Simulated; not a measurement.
Crystal: GaNi.

```
Ga Ni
1.0
     2.88600    0.00000    0.00000
     0.00000    2.88600    0.00000
     0.00000    0.00000    2.88600
Ga Ni
1 1
Cartesian
  0.0000 0.0000 0.0000
  1.4430 1.4430 1.4430
```

Base run:

* Program: an electronic-structure code
* Functional: PBE
* Potentials or basis: built-in PAW
* Cutoff: 420 eV (not typed: the program's choice for these potentials)
* k mesh: 8 × 8 × 8
* Occupations: fermi-dirac, width 0.05 eV
* Spin: collinear spin, ferromagnetic start
* Starting moments: [0.0, 1.0] μB
* Fixed moment: 1 μB

Its results: pressure 11.2 GPa; site moments Ga +0.12; Ni +0.74 μB.

Question: The run is repeated on the same cell with these changes: fixed moment from 1 μB to 2 μB; moments at the start from [0.0, 1.0] to [0.0, 2.0]. What comes out?

Answer: Pressure 28.2 GPa; site moments Ga +0.29; Ni +1.33 μB.

Caveats: the total moment is fixed, so each spin has its own Fermi level; the thresholds are loose for stress; the pressure on the cell as given is tens of GPa (some runs).

Of two timed runs behind this (PBE single point; inputs of 2 atoms), the shorter needed 1.1 s of wall time and the longer 1.2 s, on 2 threads of Arm Neoverse V2. The hosts were shared, and the program was a development build.
